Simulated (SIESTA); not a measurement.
## DyZn under changes of volume

One of the cells (22.721 Å³/atom); the others are scaled copies at fixed shape and fractional positions:

```
Dy Zn
1.0
     3.56848    0.00000    0.00000
     0.00000    3.56848    0.00000
     0.00000    0.00000    3.56848
Dy Zn
1 1
Cartesian
  0.0000 0.0000 0.0000
  1.7842 1.7842 1.7842
```

The cell comes from a database or a generator and needn't be the stable form of this composition.

| Quantity | Value |
| --- | --- |
| Program | SIESTA 5.4.2 |
| Functional | PBE |
| Potentials or basis | PseudoDojo 0.4 standard with PseudoDojo 3+ lanthanides (4f in the core) (PBE files) |
| Basis | DZP (energy shift 0.003 Ry; two zetas on semicore shells) |
| Grid cutoff | 800 Ry |
| Energy shift | 0.003 Ry |
| k mesh | 8 × 8 × 8 |
| Occupations | fermi-dirac, width 0.05 eV |
| Spin | collinear spin, ferromagnetic start |
| Starting moments | [5.0, 0.0] μB |

```tsv
volume (Å³/atom)	energy over the lowest point (meV/atom)	pressure (GPa)
20.939	12.25	3.6
21.384	4.02	2.3
21.830	0.00	0.6
22.721	2.68	-1.5
23.166	?	?
23.612	17.05	-3.4
```

**Question.** What does the run at 23.166 Å³/atom give?

**Answer.** Energy over the lowest point 8.56 meV/atom; pressure -2.7 GPa.

Worked out: A Birch-Murnaghan fit of order 3 (a polynomial in V^(-2/3)) to the other rows has its minimum at 22.09 Å³/atom with B0 = V·E''(V) = 62 GPa and B' = 5.1. It gives 8.57 meV/atom at 23.166 Å³/atom, against the run's 8.56, and -dE/dV = -2.6 GPa, against -2.7.

Energies are extrapolated to zero smearing.

Caveats: the magnetic or orbital state may not be the lowest; short orbitals over semicore shells can move pressures by several GPa; the basis of atomic orbitals isn't converged, which shifts pressures, moduli and gaps.

Time and hardware: 6 timed runs behind this (PBE single point; inputs of 2 atoms) needed 2.4 to 3.3 min of wall time each (median 2.9 min), on one thread of Arm Neoverse V2. Launch command of the longest: `siesta < DyZn.fdf > DyZn.out 2>&1`. The hosts were shared with other jobs.
